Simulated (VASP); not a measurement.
# Band structure: tetrahedra on too few k points

The tetrahedron method (ISMEAR = -5 or -4) interpolates between k points, and needs at least four that differ by symmetry.

Each of these inputs has this fault, where another one for the same material works.

| Material | Functional | What happens |
|---|---|---|
| TiPt₃, Pm-3m (no. 221) | LDA | stops |
| CaF₂, Fm-3m (no. 225) | r2SCAN | stops |
| C, Fd-3m (no. 227) | TB-mBJ | stops |
| PbSe, Fm-3m (no. 225) | r2SCAN | stops |
| MgS, P6_3mc (no. 186) | LDA | stops |
| Ta, Fm-3m (no. 225) | PBE | stops |
| CoO, Fm-3m (no. 225) | PBE+U | stops |
| BN, F-43m (no. 216) | B3LYP | stops |

VASP's message: «IBZKPT: tetrahedron method fails for NKPT<4. NKPT = 1».

The input for TiPt₃ that works:

INCAR:
```
GGA = CA ; ISMEAR = 1
SIGMA = 0.1 ; LWAVE = F
LCHARG = F ; NBANDS = 38
PREC = Accurate ; LASPH = T
LREAL = F ; ALGO = Normal
EDIFF = 1E-6 ; NELM = 120
GGA_COMPAT = F ; ENCUT = 320
LMAXMIX = 4
```

KPOINTS:
```
Automatic mesh
0
Gamma
  8 8 8
  0 0 0
```

KPOINTS_OPT:
```
path GXMGRX,MR
12
line-mode
reciprocal
 0.0000000000  0.0000000000  0.0000000000  G
 0.0000000000  0.5000000000  0.0000000000  X

 0.0000000000  0.5000000000  0.0000000000  X
 0.5000000000  0.5000000000  0.0000000000  M

 0.5000000000  0.5000000000  0.0000000000  M
 0.0000000000  0.0000000000  0.0000000000  G

 0.0000000000  0.0000000000  0.0000000000  G
 0.5000000000  0.5000000000  0.5000000000  R

 0.5000000000  0.5000000000  0.5000000000  R
 0.0000000000  0.5000000000  0.0000000000  X

 0.5000000000  0.5000000000  0.0000000000  M
 0.5000000000  0.5000000000  0.5000000000  R
```

POSCAR:
```
TiPt3
1.0
    3.8970000000      0.0000000000      0.0000000000
    0.0000000000      3.8970000000      0.0000000000
    0.0000000000      0.0000000000      3.8970000000
Pt Ti
3 1
Direct
    0.5000000000      0.5000000000      0.0000000000
    0.5000000000      0.0000000000      0.5000000000
    0.0000000000      0.5000000000      0.5000000000
    0.0000000000      0.0000000000      0.0000000000
```

Commands:
```
cat potpaw_LDA.64/Pt/POTCAR potpaw_LDA.64/Ti_sv/POTCAR > POTCAR
mpirun -np 1 vasp_std > vasp.out
```

k mesh: 8 × 8 × 8 becomes 1 × 1 × 1.

Changes against the working input:
```
- ISMEAR = 1
+ ISMEAR = -5
```

The faulty run was also given a lower NELM, to keep it short.
